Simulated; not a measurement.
## FeSi2 — experiment and calculation at the nuclei

**Measured values to compare with.**

“Mössbauer parameters of Fe-related defects in group-IV semiconductors: first principles calculations”, 2016, arXiv:1604.08425 quotes: isomer shift of Fe-57 0.202 mm/s against α-Fe; |ΔE_Q| of Fe-57 0.73 mm/s.

Cell of run 1: a structure deposited in the COD, its atoms then relaxed with PBE in this cell.

```xyz
3
Lattice="2.6840 0.0000 0.0000 0.0000 2.6840 0.0000 0.0000 0.0000 5.1280" Properties=species:S:1:pos:R:3 pbc="T T T"
Fe    0.0000    0.0000    0.0000
Si    1.3420    1.3420    1.3996
Si    1.3420    1.3420    3.7284
```

Atom numbers follow the list; atoms alike are taken as one site, whose name carries the number of the first.

All runs are DFT with the program (plane waves and PAW, scalar-relativistic unless spin–orbit coupling is named, Γ-centred meshes, Fermi–Dirac smearing) in this cell. Start moments of run 1 (μB): 3 on each Fe, none on the rest.

Run 1: PBE, with a start moment, atoms relaxed; 420 eV, 17×17×9 k-points, smearing 0.05 eV.
Run 2: r2SCAN, with a start moment, at the relaxed atoms; 500 eV, 17×17×9 k-points, smearing 0.05 eV.
Run 3: LDA, with a start moment, at the relaxed atoms; 420 eV, 17×17×9 k-points, smearing 0.05 eV.

ΔE_Q = ½eQV_zz(1 + η²/3)^½ with Q = 0.160 b for the 14.4 keV state of ⁵⁷Fe. Isomer shifts come from the density at the nucleus and a line fitted to measured compounds for each functional, which can include this one (rms miss 0.11 mm/s for PBE, 0.08 mm/s for r2SCAN).

Problem. What do the runs give for these quantities, and how close do they come?

Solution. 

```
             quantity  unit  measured  run 1  run 2  run 3
isomer shift of Fe-57  mm/s     0.202   0.23   0.20      –
      |ΔE_Q| of Fe-57  mm/s      0.73   0.68   0.83   0.64
```

For the isomer shift of Fe-57, the closest is run 2 (+0.00 mm/s), the farthest run 1 (+0.02 mm/s). For the |ΔE_Q| of Fe-57, the closest is run 1 (-6 %), the farthest run 2 (+14 %).

The runs hold the atoms at rest, while the measurements include thermal motion; the measured shifts also hold a second-order Doppler term that lowers them by about 0.1 mm/s between helium and room temperature; Q(⁵⁷Fe) = 0.16 b was itself derived with calculated gradients, so agreement on iron is partly built in. A dash marks a run that gives no such value.

With these PAW files V_zz is typically within 2 to 3 % of all-electron values, but misses above 10 % occur on Fe. The magnetic order is the one that the run reached from its start moments, not necessarily the measured one (the real compound may not order at all). In run 2 the program didn't check the stability of the electronic state in full, so a lower one may lie near. In runs 1, 2, 3 there is no gap above 0.1 eV, so the gradients can move by 10 % or more with the k-mesh. In runs 1, 3 the start moments die out. In runs 2, 3 the atoms aren't at the calculated equilibrium (largest force 0.33, 0.37 eV/Å). The cell isn't the equilibrium one in run 3 (calculated pressure -6 GPa), and the entry's cell may itself be off. Run 2: The run lost most of its start moments on Fe; a state with other moments may lie lower.

Cost: 3 timed runs behind this (inputs of 3 atoms) took 5.4 to 17 s of wall time each, on 4 threads of Intel Xeon 6975P-C (Granite Rapids). Launch command: `dft run input.yaml --threads 4 --pin off --max-ram 10240MiB --backend cpu --events-out ev --progress --plain --runs-dir out`. The hosts were shared with other jobs. The program was a development build.
